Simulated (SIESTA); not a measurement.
MgMn2B2O6:

```xyz
11
Lattice="5.0219 0.0000 0.0000 2.5085 4.4109 0.0000 1.7696 -0.5201 5.5928" Properties=species:S:1:pos:R:3 pbc="T T T"
Mn    5.0779    2.8865    2.0073
Mn    7.5032    4.3362    0.1653
Mg    4.1635    0.8550    3.9462
O     3.8620    1.1432    1.9315
O     7.4502    3.5787    4.5703
O     7.3349    1.1681    4.5941
O     2.0186    2.6078    1.4063
O     1.6904    0.2296    1.4746
O     5.3516    2.4759    4.1585
B     2.4971    1.3366    1.5966
B     6.7429    2.4002    4.4436
```

The cell comes from a database or a generator and needn't be the stable form of this composition.

* Program: SIESTA 5.4.2
* Task: single point
* Functional: PBE
* Potentials or basis: PseudoDojo 0.4 standard (PBE files)
* Basis: DZP (energy shift 0.003 Ry; two zetas on semicore shells)
* Grid cutoff: 800 Ry
* Energy shift: 0.003 Ry
* k mesh: 7 × 6 × 5
* Occupations: fermi-dirac, width 0.05 eV
* Spin: collinear spin, ferromagnetic start
* Starting moments: [4.0, 4.0, 0.0, 0.0, 0.0, 0.0, 0.0, 0.0, 0.0, 0.0, 0.0] μB

On this cell: pressure -0.2 GPa; largest force 0.554 eV/Å; net moment 10.00 μB per cell; site moments Mn +4.83, +4.87; Mg -0.02; O +0.05, +0.03, +0.07; B +0.03, -0.00 μB; band gap on the k mesh 1.63 eV, indirect (least direct gap 1.70 eV).

The same run follows on a disturbed copy (atoms moved at random, drawn with an rms of 0.05 Å):

```
Mn Mg O B
1.0
     5.02194    0.00000    0.00000
     2.50854    4.41090    0.00000
     1.76956   -0.52012    5.59279
Mn Mg O B
2 1 6 2
Direct
  0.54202 0.69368 0.36585
  0.98125 0.99407 0.03608
  0.44476 0.26861 0.70730
  0.50124 0.29178 0.33773
  0.74628 0.90100 0.81692
  0.98648 0.35708 0.81863
  0.00368 0.61666 0.25213
  0.19685 0.07832 0.27102
  0.47829 0.64476 0.74896
  0.22258 0.34003 0.28963
  0.73755 0.63645 0.80198
```

**Question.** What does the disturbed cell give?

**Answer.** The energy moves by +7.3 meV/atom; pressure 0.0 GPa; largest force 1.747 eV/Å; net moment 10.00 μB per cell; site moments Mn +4.83, +4.86; Mg -0.02; O +0.05, +0.03, +0.07; B +0.03, -0.00 μB; band gap on the k mesh 1.56 eV, indirect (least direct gap 1.63 eV).

Forces in eV/Å, atoms in the order of the input:
```
Mn  -0.361  0.231 -0.135
Mn   0.012 -0.066 -0.116
Mg  -0.105  0.176 -0.026
O    0.797  0.295  0.415
O    0.364  0.298  0.280
O    0.378 -0.715  0.330
O   -0.551  1.192 -0.117
O    0.258  0.203  0.123
O   -0.834  0.343 -0.170
B   -0.280 -1.714 -0.187
B    0.321 -0.243 -0.393
```

Stress tensor (GPa, compression positive):
```
 1.05 -1.36  0.52
-1.36  1.05 -0.82
 0.52 -0.82 -2.10
```

Caveats: short orbitals over semicore shells can move pressures by several GPa; an odd mesh through Γ misses points on the zone boundary, where band edges often lie; the basis of atomic orbitals isn't converged, which shifts pressures, moduli and gaps; only a ferromagnetic start was run, and an antiferromagnetic order may lie lower in energy.

Timing: of two timed runs behind this (PBE single point; inputs of 11 atoms), the shorter took 4.4 min of wall time and the longer 4.6 min, on one thread of Intel Xeon 6975P-C (Granite Rapids). Launch command: `siesta MgMn2B2O6.fdf > MgMn2B2O6.out 2>&1`. The hosts were shared with other jobs.
